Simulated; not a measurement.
# ZnS (Wurtzite-2H) (P6_3mc) in the unnamed code: settings compared

The runs below take ZnS (Wurtzite-2H) through band structure, single point, equation of state, with exchange-only PBE, LDA, PBEsol.

All numbers are computed with the unnamed code; they aren't measurements. Logs are shortened: lines on timing, memory, paths and dates and some standing lists are left out, and cuts for length are marked.

**The experiment to reproduce.**

From a printed reference work, monograph, for a bulk crystal of ZnS at 4 K: band gap 3.911 eV (direct).

The runs below are set against these values where they give the same quantity.

## (1) The crystal as given

It takes space group P6_3mc (No. 186, hexagonal). Conventional cell: a = 3.811 Å, b = 3.811 Å, c = 6.234 Å, α = 90.00°, β = 90.00°, γ = 120.00°. Around Zn (site symmetry 3m) lie 4 S at 2.31 to 2.40 Å. Around S (site symmetry 3m) lie 4 Zn at 2.31 to 2.40 Å.

## (2) Band structure, exchange-only PBE

input.yaml reads:

```yaml
crystal:
  lattice:
    - [3.811, 0.0, 0.0]
    - [-1.9055, 3.3004228138, 0.0]
    - [0.0, 0.0, 6.234]
  atoms:
    - { symbol: Zn, position: [0.6666666667, 0.3333333333, 0.5] }
    - { symbol: Zn, position: [0.3333333333, 0.6666666667, 0.0] }
    - { symbol: S, position: [0.6666666667, 0.3333333333, 0.885] }
    - { symbol: S, position: [0.3333333333, 0.6666666667, 0.385] }
hamiltonian:
  xc: { exchange: pbe, correlation: none }
  pseudopotentials: { kind: paw }
kpoints:
  mp_grid: { grid: [8, 8, 5] }
  band_path:
    path:
      - [[0.0, 0.0, 0.0], [0.5, 0.0, 0.0], [0.3333333333, 0.3333333333, 0.0], [0.0, 0.0, 0.0], [0.0, 0.0, 0.5], [0.5, 0.0, 0.5], [0.3333333333, 0.3333333333, 0.5], [0.0, 0.0, 0.5]]
      - [[0.5, 0.0, 0.5], [0.5, 0.0, 0.0]]
      - [[0.3333333333, 0.3333333333, 0.0], [0.3333333333, 0.3333333333, 0.5]]
    npoints: 14
scf:
  occupations: { method: fermi_dirac, width: 0.05 }
  n_extra_bands: 10
output:
  forces: true
  stress: true
  eigenvalues: true
  fatbands: true
```

Potentials or basis: unnamed-code PAW.

Command:

```console
dft run input.yaml --threads 2 --pin off --max-ram 5120MiB --backend cpu --events-out ev --progress --plain --runs-dir out
```

Standard output:

```text
Warning: RAYON_NUM_THREADS=2 ignored (pool sized by the plan → 2); use --threads N
scf.n_extra_bands = 10 over 18 filled bands (N_el = 36.0): the run solves 28 bands
Engine: dft, aarch64-unknown-linux-gnu
Pseudopotentials: kind: paw
Pseudopotential: Zn, paw, valence charge 12, recommended cutoff 420 eV (normal), Zn.paw
Pseudopotential: S, paw, valence charge 6, recommended cutoff 420 eV (normal), S.paw
Functional definition: unnamed
  exchange = pbe_x
  correlation = 0
Crystal: 4 atoms, lattice volume = 78.411 Å³
Basis set: ecut = 420 eV, 1521 PW (Γ), exchange–correlation on 54×54×90 points (8 copies of the dense FFT grid, shifted against one another)
Bands: 28, of which v1, the nominal top of the filled ones, is band 18 counted from 1 (17 counted from 0)
Symmetry: 12 space group operations
Space group: P63mc (ITA 186), of the structure as read, at distance tolerance 4.3e-5 Å
k-points: 30 of 320 (time reversal used)
Non-local potential: Zn, projectors of the file, l = 0: 2, l = 1: 2, l = 2: 3, l = 3: 1
Non-local potential: S, projectors of the file, l = 0: 2, l = 1: 2, l = 2: 2
PAW form: soft (Blöchl's): semilocal exchange-correlation on the pseudo side does not see the compensation charge
PAW frozen core: Zn, regenerated for the run's functional, and the local potential with it (the file was generated under x = pbe(κ = 0.804, μ = 0.2195149727645171), c = pbe(β = 0.06672455060314922))
PAW frozen core: S, regenerated for the run's functional, and the local potential with it (the file was generated under x = pbe(κ = 0.804, μ = 0.2195149727645171), c = pbe(β = 0.06672455060314922))
PAW one-centre angular grid: Zn, 590 points (default); XC on 64 Gauss nodes
PAW one-centre angular grid: S, 110 points (default); XC on 64 Gauss nodes
Initial density: superposition of atomic densities (neutral atoms: chi_scale 0, normalization atom), corrected by the library's trained network
Initial wavefunctions: pseudopotential atomic-orbital guess
Functional: x = pbe(κ = 0.804, μ = 0.2195149727645171), c = none
SCF iter   1: F=—  HF=-8332.283521 eV  |F-HF|=—  |Δ(HF+E_count)|=         —  Δρ=8.94e-3  dr2=4.36e-2  ethr=1.77e-3  ⟨swp⟩=6.1  Hψ=4106  notcnv=0  defer=29
preconditioner: auto → Resta (q_TF=auto, 2.396 Å⁻¹)  ε∞=4.8  [insulator: Δε(μ)=2.291 eV  Ē_g=12.992 eV  σ=0.050 eV  W_gap=1.00  n_scr=22 (ndim 8)  ℏωp=25.2 eV  f_vac=0.040  D(μ)=0.00/eV (n_scr^D=0)  ε∞_Penn≈4.8]
SCF iter   2: F=—  HF=-8332.266134 eV  |F-HF|=—  |Δ(HF+E_count)|=   1.74e-2  Δρ=3.24e-3  dr2=5.73e-3  ethr=1.21e-4  ⟨swp⟩=2.0  Hψ=1764  notcnv=0  defer=97
SCF iter   3: F=—  HF=-8332.262486 eV  |F-HF|=—  |Δ(HF+E_count)|=   3.65e-3  Δρ=1.05e-3  dr2=8.98e-4  ethr=1.59e-5  ⟨swp⟩=2.0  Hψ=1389  notcnv=0  defer=97
SCF iter   4: F=—  HF=-8332.262456 eV  |F-HF|=—  |Δ(HF+E_count)|=   3.07e-5  Δρ=2.85e-4  dr2=8.94e-5  ethr=2.49e-6  ⟨swp⟩=2.1  Hψ=1161  notcnv=0  defer=97
SCF iter   5: F=—  HF=-8332.262416 eV  |F-HF|=—  |Δ(HF+E_count)|=   3.97e-5  Δρ=5.83e-5  dr2=3.06e-6  ethr=2.48e-7  ⟨swp⟩=2.0  Hψ=1283  notcnv=0  defer=97
SCF iter   6: F=—  HF=-8332.262418 eV  |F-HF|=—  |Δ(HF+E_count)|=   2.20e-6  Δρ=2.26e-5  dr2=2.42e-7  ethr=8.51e-9  ⟨swp⟩=2.1  Hψ=1238  notcnv=0  defer=97
SCF iter   7: F=-8332.262418 eV  HF=-8332.262418 eV  |F-HF|=5.18e-9  |Δ(HF+E_count)|=   1.63e-7  Δρ=2.72e-6  dr2=5.50e-9  ethr=2.78e-10  ⟨swp⟩=8.7  Hψ=4149  notcnv=0
SCF 1 converged in 7 iterations: F = -8332.262418 eV  dr2 = 5.50e-9
NSCF: frozen V_eff on 129 k-points
SCF converged after 7 iterations
Free energy (F): -8332.262418 eV
Harris-Foulkes:  -8332.262418 eV  (|F-HF|=5.18e-9)
Internal energy: -8332.262418 eV  (E = F + TS)
E sigma→0 (E₀):  -8332.262418 eV
Fermi energy:    8.509476 eV
--- Per-component energies (eV) ---
  E_band       = 66.076595
  E_kinetic    = 479.536944
  E_local      = -4071.385082  (includes V_loc(G=0)·N_el)
  E_nonlocal   = 1276.240631
  E_hartree    = 1705.579364
  E_xc         = -432.770641
  E_vxc        = -250.846021  (∫ρ·V_xc dr)
  E_paw        = -4781.390765  (= ΣΔE_a)
  E_vpaw       = -778.624855  (= ΣTr[D̂ρ^β])
  E_aug_tail   = -0.000754  (compensation charges beyond the density's cutoff)
  E_ewald      = -2508.163419
  E_core_change = 0.091304  (= ΣΔE_core)
  E_smearing   = -0.000000  (= −TS)
  E_closure    = 0.000000  (closes the sum)
  Σ components = -8332.262418   (vs F -8332.262418, Δ=0.00e0)
--- Forces (eV/Å), atoms counted from 1 ---
  atom   1  Zn     0.00000000     0.00000000     0.36570521
  atom   2  Zn     0.00000000    -0.00000000     0.36570521
  atom   3  S     -0.00000000     0.00000000    -0.36570054
  atom   4  S      0.00000000    -0.00000000    -0.36570054
  max |Σ_I F_I| component: 9.35e-6 eV/Å
--- Stress (GPa, compression-positive) ---
       13.764853       0.000000       0.000000
        0.000000      13.764853       0.000000
        0.000000      -0.000000      11.431145
  P = ⅓ Tr σ = 12.9870 GPa (129.870 kbar)
--- Band table (eV; the first three rows and the last of 30) ---
  k-point 0: bands = ["-5.8478", "-4.9357", "1.0008", "1.0008", "1.0676", "1.0676", "1.0724", "1.4828", "1.4828", "1.5620", "1.5620", "1.7211", "2.2089", "6.4865", "6.4865", "7.3256", "7.3256", "7.3303", "9.6154", "10.3526", "13.6405", "13.6405", "13.9485", "14.9548", "14.9548", "16.7421", "17.4790", "17.4790"]
  k-point 1: bands = ["-5.7726", "-5.0374", "1.0049", "1.0049", "1.0588", "1.0588", "1.0682", "1.3957", "1.4922", "1.4922", "1.5563", "1.5563", "2.8535", "6.5609", "6.5609", "6.5725", "7.2389", "7.2389", "10.2555", "10.4581", "13.6974", "13.6974", "13.7007", "14.7325", "14.7325", "16.1237", "17.8361", "17.8361"]
  k-point 2: bands = ["-5.5656", "-5.2865", "1.0178", "1.0178", "1.0383", "1.0383", "1.0767", "1.1579", "1.5150", "1.5150", "1.5395", "1.5395", "3.9630", "5.2633", "6.7607", "6.7607", "7.0192", "7.0192", "10.7294", "10.8686", "13.7818", "13.9061", "13.9061", "14.2873", "14.2873", "14.8496", "18.7835", "18.7835"]
  k-point 29: bands = ["-4.7016", "-4.6585", "1.1374", "1.1885", "1.1950", "1.2559", "1.3706", "1.3727", "1.4956", "1.4983", "1.7933", "1.8385", "2.5473", "2.6749", "4.2061", "4.6798", "5.8611", "6.0905", "11.8111", "12.1131", "13.4681", "13.8658", "14.4803", "15.0621", "16.8152", "16.9937", "18.2505", "18.3393"]
```

Wall time 14 s (2 threads of Arm Neoverse V1, shared host); peak memory 0.4 GiB.

Results:

- Free energy: -8332.2624 eV
- Pressure: 13.0 GPa
- Largest force: 0.366 eV/Å
- Band gap on the k mesh: 2.29 eV, direct
- Band gap along the path: 2.29 eV, direct

Forces on the atoms (eV/Å):
```
Zn   0.000  0.000  0.366
Zn   0.000  0.000  0.366
S    0.000  0.000 -0.366
S    0.000  0.000 -0.366
```

Stress tensor (GPa, compression positive):
```
13.76  0.00  0.00
 0.00 13.76  0.00
 0.00  0.00 11.43
```

Levels at the corners of the path, in eV from the valence-band top:
```tsv
point	band 15	band 16	band 17	band 18	band 19	band 20	band 21	band 22
Γ	-0.84	0.00	0.00	0.00	2.29	3.02	6.31	6.31
M	-3.12	-2.23	-1.52	-0.97	3.68	4.27	5.28	7.17
K	-3.82	-2.18	-2.17	-2.17	4.60	5.86	5.86	8.01
Γ	-0.84	0.00	0.00	0.00	2.29	3.02	6.31	6.31
A	-0.44	-0.44	-0.44	-0.44	3.53	3.53	6.75	6.75
L	-1.64	-1.64	-1.52	-1.52	3.68	3.68	5.22	5.22
H	-3.06	-3.06	-1.25	-1.25	4.58	4.58	6.59	6.59
A	-0.44	-0.44	-0.44	-0.44	3.53	3.53	6.75	6.75
L	-1.64	-1.64	-1.52	-1.52	3.68	3.68	5.22	5.22
M	-3.12	-2.23	-1.52	-0.97	3.68	4.27	5.28	7.17
K	-3.82	-2.18	-2.17	-2.17	4.60	5.86	5.86	8.01
H	-3.06	-3.06	-1.25	-1.25	4.58	4.58	6.59	6.59
```

Caveat: the PAW data sets come from PBE, with cores solved anew for the run's functional, which leaves a small shift of forces and pressure.

## (3) Band structure, LDA

Changes to input.yaml since step 2:

```diff
@@ -11,4 +11,4 @@
 hamiltonian:
-  xc: { exchange: pbe, correlation: none }
-  pseudopotentials: { kind: paw }
+  xc: lda
+  pseudopotentials: { kind: paw, xc_functional: lda, accuracy: standard }
 kpoints:
@@ -28,2 +28,2 @@
   eigenvalues: true
-  fatbands: true
+  fatbands: false
```

Potentials or basis: JTH PAW LDA.

Command:

```console
dft run input.yaml --threads 2 --pin off --max-ram 5120MiB --backend cpu --events-out ev --progress --plain --runs-dir out
```

Standard output:

```text
Warning: the checks of this Zn dataset prove no rule for summing its radial tables, as where they were carried onto another mesh than they were made on, and Gregory's rule is taken, under which a leading mesh point left out moves its sums only by what lay on the interval it spanned. That does not make them correct, and they differ from Quantum ESPRESSO's on this file; a re-export a fraction of a mesh step off can move them. hamiltonian.pseudopotentials.radial_quadrature: simpson_from_first_knot sums it by `pw.x`'s rule; on a PAW file no value gives `pw.x`'s numbers. What more to know: hamiltonian.pseudopotentials.radial_quadrature, in the input reference
Warning: the checks of this S dataset prove no rule for summing its radial tables, as where they were carried onto another mesh than they were made on, and Gregory's rule is taken, under which a leading mesh point left out moves its sums only by what lay on the interval it spanned. That does not make them correct, and they differ from Quantum ESPRESSO's on this file; a re-export a fraction of a mesh step off can move them. hamiltonian.pseudopotentials.radial_quadrature: simpson_from_first_knot sums it by `pw.x`'s rule; on a PAW file no value gives `pw.x`'s numbers. What more to know: hamiltonian.pseudopotentials.radial_quadrature, in the input reference
Warning: RAYON_NUM_THREADS=2 ignored (pool sized by the plan → 2); use --threads N
scf.n_extra_bands = 10 over 18 filled bands (N_el = 36.0): the run solves 28 bands
[... 2 set-up lines as earlier in the session ...]
Pseudopotential: Zn, paw, valence charge 12, recommended cutoff 960 eV (normal), Zn.paw
Pseudopotential: S, paw, valence charge 6, recommended cutoff 750 eV (normal), S.paw
Functional definition: SPW92
  exchange = slater_x
  correlation = pw_c
Crystal: 4 atoms, lattice volume = 78.411 Å³
Basis set: ecut = 960 eV, 5299 PW (Γ)
Bands: 28, of which v1, the nominal top of the filled ones, is band 18 counted from 1 (17 counted from 0)
[... 2 set-up lines as earlier in the session ...]
k-points: 30 of 320 (time reversal used)
Non-local potential: Zn, projectors of the file, l = 0: 2, l = 1: 2, l = 2: 2
Non-local potential: S, projectors of the file, l = 0: 2, l = 1: 2
PAW form: compensated (Kresse and Joubert's): semilocal exchange-correlation on the pseudo side sees the compensation charge
PAW one-centre angular grid: Zn, 590 points (default); XC on 93 of its mesh's 901 points in the sphere
PAW one-centre angular grid: S, 110 points (default); XC on 84 of its mesh's 836 points in the sphere
Initial density: superposition of atomic densities (chi_scale 0.1, normalization cell, long waves kept (reshape's long-wave potential 0.00 eV rms))
[... 1 set-up line as earlier in the session ...]
Functional: x = slater, c = lda
SCF iter   1: F=—  HF=-8230.044087 eV  |F-HF|=—  |Δ(HF+E_count)|=         —  Δρ=4.40e-2  dr2=6.75e-1  ethr=3.10e-3  ⟨swp⟩=14.4  Hψ=8598  notcnv=0  defer=11
preconditioner: auto → Resta (q_TF=auto, 2.396 Å⁻¹)  ε∞=4.5  [insulator: Δε(μ)=2.037 eV  Ē_g=13.390 eV  σ=0.050 eV  W_gap=1.00  n_scr=22 (ndim 8)  ℏωp=25.2 eV  f_vac=0.011  D(μ)=0.00/eV (n_scr^D=0)  ε∞_Penn≈4.5]
SCF iter   2: F=—  HF=-8229.877637 eV  |F-HF|=—  |Δ(HF+E_count)|=   1.66e-1  Δρ=2.33e-2  dr2=1.80e-1  ethr=1.87e-3  ⟨swp⟩=3.2  Hψ=1964  notcnv=0  defer=93
SCF iter   3: F=—  HF=-8229.828440 eV  |F-HF|=—  |Δ(HF+E_count)|=   4.92e-2  Δρ=1.16e-2  dr2=6.36e-2  ethr=5.00e-4  ⟨swp⟩=3.0  Hψ=1638  notcnv=0  defer=93
SCF iter   4: F=—  HF=-8229.803906 eV  |F-HF|=—  |Δ(HF+E_count)|=   2.45e-2  Δρ=1.48e-3  dr2=1.69e-3  ethr=1.77e-4  ⟨swp⟩=3.6  Hψ=1957  notcnv=0  defer=93
SCF iter   5: F=—  HF=-8229.804205 eV  |F-HF|=—  |Δ(HF+E_count)|=   2.99e-4  Δρ=4.66e-4  dr2=1.65e-4  ethr=4.69e-6  ⟨swp⟩=2.1  Hψ=1289  notcnv=0  defer=93
SCF iter   6: F=—  HF=-8229.804195 eV  |F-HF|=—  |Δ(HF+E_count)|=   1.00e-5  Δρ=1.32e-4  dr2=2.28e-5  ethr=4.57e-7  ⟨swp⟩=2.0  Hψ=1286  notcnv=0  defer=93
SCF iter   7: F=—  HF=-8229.804253 eV  |F-HF|=—  |Δ(HF+E_count)|=   5.77e-5  Δρ=3.25e-5  dr2=9.88e-7  ethr=6.33e-8  ⟨swp⟩=2.0  Hψ=1290  notcnv=0  defer=93
SCF iter   8: F=-8229.804254 eV  HF=-8229.804254 eV  |F-HF|=5.89e-9  |Δ(HF+E_count)|=   9.96e-7  Δρ=6.70e-6  dr2=4.17e-8  ethr=2.78e-10  ⟨swp⟩=20.0  Hψ=8332  notcnv=0
SCF 1 converged in 8 iterations: F = -8229.804254 eV  dr2 = 4.17e-8
NSCF: frozen V_eff on 129 k-points
SCF converged after 8 iterations
Free energy (F): -8229.804254 eV
Harris-Foulkes:  -8229.804254 eV  (|F-HF|=5.89e-9)
Internal energy: -8229.804254 eV  (E = F + TS)
E sigma→0 (E₀):  -8229.804254 eV
Fermi energy:    7.304030 eV
--- Per-component energies (eV) ---
  E_band       = 23.543895
  E_kinetic    = 601.652452
  E_local      = -3807.726888  (includes V_loc(G=0)·N_el)
  E_nonlocal   = 860.060706
  E_hartree    = 1153.581622
  E_xc         = -589.851266
  E_vxc        = -712.137957  (∫ρ·V_xc dr)
  E_paw        = -3939.357418  (= ΣΔE_a)
  E_vpaw       = 774.534778  (= ΣTr[D̂ρ^β])
  E_aug_tail   = -0.000043  (compensation charges beyond the density's cutoff)
  E_ewald      = -2508.163419
  E_smearing   = -0.000000  (= −TS)
  E_closure    = 0.000000  (closes the sum)
  Σ components = -8229.804254   (vs F -8229.804254, Δ=0.00e0)
--- Forces (eV/Å), atoms counted from 1 ---
  atom   1  Zn     0.00000000     0.00000000     0.29319730
  atom   2  Zn     0.00000000    -0.00000000     0.29319730
  atom   3  S      0.00000000     0.00000000    -0.29321020
  atom   4  S     -0.00000000    -0.00000000    -0.29321020
  max |Σ_I F_I| component: 2.58e-5 eV/Å
--- Stress (GPa, compression-positive) ---
       -3.492914      -0.000000      -0.000000
        0.000000      -3.492914       0.000000
        0.000000      -0.000000      -4.978684
  P = ⅓ Tr σ = -3.9882 GPa (-39.882 kbar)
--- Band table (eV; the first three rows and the last of 30) ---
  k-point 0: bands = ["-6.9017", "-5.9553", "-0.2363", "-0.2363", "-0.1737", "-0.1737", "-0.1649", "0.2281", "0.2281", "0.3082", "0.3082", "0.4748", "1.0236", "5.4077", "5.4077", "6.2673", "6.2673", "6.2826", "8.2602", "9.0483", "12.3979", "12.3979", "12.7024", "13.7331", "13.7331", "15.3183", "16.2292", "16.2292"]
  k-point 1: bands = ["-6.8241", "-6.0615", "-0.2327", "-0.2327", "-0.1821", "-0.1821", "-0.1693", "0.1582", "0.2376", "0.2376", "0.3025", "0.3025", "1.6668", "5.4669", "5.4836", "5.4836", "6.1781", "6.1781", "8.9509", "9.1550", "12.4248", "12.4541", "12.4541", "13.5050", "13.5050", "14.7244", "16.5963", "16.5963"]
  k-point 2: bands = ["-6.6102", "-6.3209", "-0.2208", "-0.2208", "-0.2015", "-0.2015", "-0.1614", "-0.0803", "0.2608", "0.2608", "0.2856", "0.2856", "2.7954", "4.1204", "5.6877", "5.6877", "5.9525", "5.9525", "9.4315", "9.5792", "12.4629", "12.6637", "12.6637", "13.0505", "13.0505", "13.4940", "17.5752", "17.5752"]
  k-point 29: bands = ["-5.7141", "-5.6694", "-0.1038", "-0.0541", "-0.0484", "0.0099", "0.1264", "0.1270", "0.2393", "0.2424", "0.5487", "0.5939", "1.3681", "1.4979", "3.0438", "3.5311", "4.7780", "5.0180", "10.5147", "10.8426", "12.1204", "12.5508", "13.2202", "13.7364", "15.5179", "15.7099", "16.9742", "17.0736"]
```

Run time: 33 s. Hardware: 2 threads of Arm Neoverse V1, shared host; peak memory 0.7 GiB.

What came out:

* Free energy: -8229.8043 eV
* Pressure: -4.0 GPa
* Largest force: 0.293 eV/Å
* Band gap on the k mesh: 1.98 eV, direct
* Band gap along the path: 1.98 eV, direct

Forces in eV/Å, atoms in the order of the input:
```
Zn   0.000  0.000  0.293
Zn   0.000  0.000  0.293
S    0.000  0.000 -0.293
S    0.000  0.000 -0.293
```

Levels at the corners of the path, in eV from the valence-band top:
```tsv
point	band 14	band 15	band 16	band 17	band 18	band 19	band 20	band 21	band 22	band 23
Γ	-0.87	-0.87	-0.02	-0.02	0.00	1.98	2.77	6.12	6.12	6.42
M	-4.30	-3.22	-2.28	-1.60	-1.00	3.40	4.06	4.99	6.97	7.22
K	-4.45	-3.95	-2.26	-2.26	-2.26	4.25	5.77	5.77	7.65	7.75
Γ	-0.87	-0.87	-0.02	-0.02	0.00	1.98	2.77	6.12	6.12	6.42
A	-2.84	-0.46	-0.46	-0.46	-0.46	3.28	3.28	6.56	6.56	6.56
L	-5.01	-1.69	-1.69	-1.56	-1.56	3.39	3.39	4.96	4.96	8.81
H	-4.88	-3.18	-3.18	-1.27	-1.27	4.34	4.34	6.26	6.26	7.15
A	-2.84	-0.46	-0.46	-0.46	-0.46	3.28	3.28	6.56	6.56	6.56
L	-5.01	-1.69	-1.69	-1.56	-1.56	3.39	3.39	4.96	4.96	8.81
M	-4.30	-3.22	-2.28	-1.60	-1.00	3.40	4.06	4.99	6.97	7.22
K	-4.45	-3.95	-2.26	-2.26	-2.26	4.25	5.77	5.77	7.65	7.75
H	-4.88	-3.18	-3.18	-1.27	-1.27	4.34	4.34	6.26	6.26	7.15
```

(Continued in part 2 of 2.)
